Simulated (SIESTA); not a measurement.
## CdCl2 under changes of volume

One of the cells (24.903 Å³/atom); the others are scaled copies at fixed shape and fractional positions:

```
Cd Cl
1.0
     1.92500    1.11140    5.82000
    -1.92500    1.11140    5.82000
     0.00000   -2.22280    5.82000
Cd Cl
1 2
Direct
  0.00000 0.00000 0.00000
  0.75000 0.75000 0.75000
  0.25000 0.25000 0.25000
```

- Program: SIESTA 5.4.2
- Functional: LDA
- Potentials or basis: PseudoDojo 0.4 standard (LDA files)
- Basis: DZP (energy shift 0.003 Ry; two zetas on semicore shells)
- Grid cutoff: 800 Ry
- Energy shift: 0.003 Ry
- k mesh: 8 × 8 × 8
- Occupations: fermi-dirac, width 0.05 eV
- Spin: no spin polarisation

```csv
volume (Å³/atom),energy over the lowest point (meV/atom),pressure (GPa),gap on the mesh (eV),largest force (eV/Å)
23.409,0.00,-0.2,3.58,0.105
23.907,?,?,?,?
24.405,9.15,-2.6,3.42,0.195
24.903,18.75,-3.6,3.34,0.326
25.401,31.20,-4.4,3.27,0.447
25.899,46.19,-5.2,3.19,0.558
26.397,63.40,-5.9,3.12,0.659
```

Q: What does the run at 23.907 Å³/atom give?

A: Energy over the lowest point 2.75 meV/atom; pressure -1.5 GPa; gap on the mesh 3.50 eV; largest force 0.052 eV/Å.

Worked out: A Birch-Murnaghan fit of order 3 (a polynomial in V^(-2/3)) to the other rows has its minimum at 23.31 Å³/atom, just outside them, with B0 = V·E''(V) = 63 GPa and B' = 4.6 at fixed shape and positions, which overstates the stiffness. It gives 2.76 meV/atom at 23.907 Å³/atom, against the run's 2.75, and -dE/dV = -1.5 GPa, against -1.5. A straight line through the other rows of the gap, of slope -3.83 eV per unit of ln V, gives 3.50 eV, against the run's 3.50.

Energies are extrapolated to zero smearing.

Caveats: the cell's inner coordinates are idealised or old, which leaves forces on the atoms; the basis of atomic orbitals isn't converged, which shifts pressures, moduli and gaps.

A mesh can miss the band edges. Spin-orbit coupling on Cd is left out.

Time and hardware: 7 timed runs behind this (LDA single point; inputs of 3 atoms) took 2.2 to 3 min of wall time each (median 2.5 min), on one thread of Intel Xeon at 2.5 GHz (Skylake/Cascade Lake). Launch command of the longest: `siesta CdCl2.fdf > CdCl2.out 2>&1`. The hosts were shared with other jobs.
